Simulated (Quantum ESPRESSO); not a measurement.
Here is a Quantum ESPRESSO 7.5 calculation.

The input run.py:

```python
import numpy as np
from ase.calculators.espresso import Espresso, EspressoProfile
from ase.io import read

atoms = read('Ra.xyz')

input_data = {
    'control': {'calculation': 'scf', 'prefix': 'pwscf', 'outdir': './tmp', 'tprnfor': True, 'tstress': True, 'disk_io': 'nowf'},
    'system': {'ecutwfc': 51.0, 'nbnd': 32, 'occupations': 'smearing', 'smearing': 'fd', 'degauss': 0.00367493, 'noncolin': True, 'lspinorb': True, 'vdw_corr': 'grimme-d3', 'dftd3_version': 4},
    'electrons': {'conv_thr': 2e-10, 'electron_maxstep': 120, 'mixing_beta': 0.5},
}
pseudopotentials = {'Ra': 'Ra.upf'}
profile = EspressoProfile(command='mpirun -n 2 pw.x -nk 2', pseudo_dir='pseudo')
dft = Espresso(profile=profile, input_data=input_data, pseudopotentials=pseudopotentials, kpts=(7, 7, 7), koffset=(0, 0, 0))
atoms.calc = dft

print(f'energy {atoms.get_potential_energy():.8f} eV')
print('forces (eV/A)')
print(np.round(atoms.get_forces(), 6))
print('stress (eV/A^3, Voigt)')
print(np.round(atoms.get_stress(), 8))
print(f'Fermi level {dft.get_fermi_level():.4f} eV')
```

Ra.xyz

```xyz
1
Lattice="-2.5740000000 2.5740000000 2.5740000000 2.5740000000 -2.5740000000 2.5740000000 2.5740000000 2.5740000000 -2.5740000000" Properties=species:S:1:pos:R:3 pbc="T T T"
Ra     0.0000000000      0.0000000000      0.0000000000
```

Potentials or basis: unnamed-code NC FR PBE actinides with PseudoDojo.

Launch:

```console
$ OMP_NUM_THREADS=1 python run.py
```

Question: What does it give for the pressure?

Answer: -0.1 GPa.

Question: Predict the band gap on the k mesh.

Answer: None (metal or under the smearing width).

Caveat: pairwise dispersion overbinds metals, which lowers pressure and volume.

Cost: the PBE+D3(BJ) single point with spin-orbit coupling behind this took 40 s on 2 MPI ranks of AMD EPYC 7R43 (Zen 3). The host was shared with other jobs, which can slow a run.
